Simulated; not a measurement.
**Computed properties of RbLuSe₂**

```
Rb Lu Se
1.0
     2.06470    1.19206    7.87133
    -2.06470    1.19206    7.87133
     0.00000   -2.38411    7.87133
Rb Lu Se
1 1 2
Direct
  0.00000 0.00000 0.00000
  0.50000 0.50000 0.50000
  0.23179 0.23179 0.23179
  0.76821 0.76821 0.76821
```

Atoms are numbered in the order listed.

The structure is an experimental refinement, used without relaxation.

No spin–orbit coupling, which matters for the heavy atoms here.

All numbers are computed: DFT, PBE, all-electron LAPW, scalar-relativistic; DFT, PBE, PAW with the program's default frozen-core files, scalar-relativistic; DFT, PBE, all-electron PAW with datasets made for the crystal, scalar-relativistic.

For LAPW: a Γ-centred 7×7×7 k mesh, Fermi–Dirac smearing of 0.03 eV, basis error target 1 meV/atom, no spin polarisation. PAW takes a cutoff of 420 eV at this cell. The crystal-made all-electron datasets (AE datasets) take a cutoff of 340 eV at this cell. The runs share mesh, smearing and spin set-up. Values come from LAPW unless marked.

Spin–orbit coupling is left out, which moves gradients at and beside heavy atoms by some per cent and at worst by a factor of two.

```yaml
Pressure_at_this_cell: 1.27 GPa
Band_gap: 1.91 eV, indirect from Γ to F (0.5, 0, 0.5)
Stress_xx_yy_zz_compression_positive: 1.21, 1.21, 1.38 GPa
Largest_force: 0.022 eV/Å on Se4
Smallest_direct_gap_on_the_path: 2.68 eV
Löwdin_charges_with_0.14_e_of_the_cell_spilling_out_of_the_atomic_basis_so_their_sizes_and_signs_hang_on_that_basis: Rb1 0.75, Lu2 0.60, Se3 -0.61 e
Bader_charges_from_the_PAW_run: Rb1 +0.76, Lu2 +1.85, Se3 -1.31 e
Field_gradients_Vzz_crystal-made_datasets: Rb1 -5.61 (η = 0.00), Lu2 2.53 (η = 0.00), Se3 -0.75 (η = 0.00) in 10²¹ V/m²
Volume_per_atom: 29.06 Å³
```

Timing: 3 timed runs behind this (inputs of 4 atoms) needed 39 to 91 s of wall time each, on one thread (processor not recorded). The program was a development build.
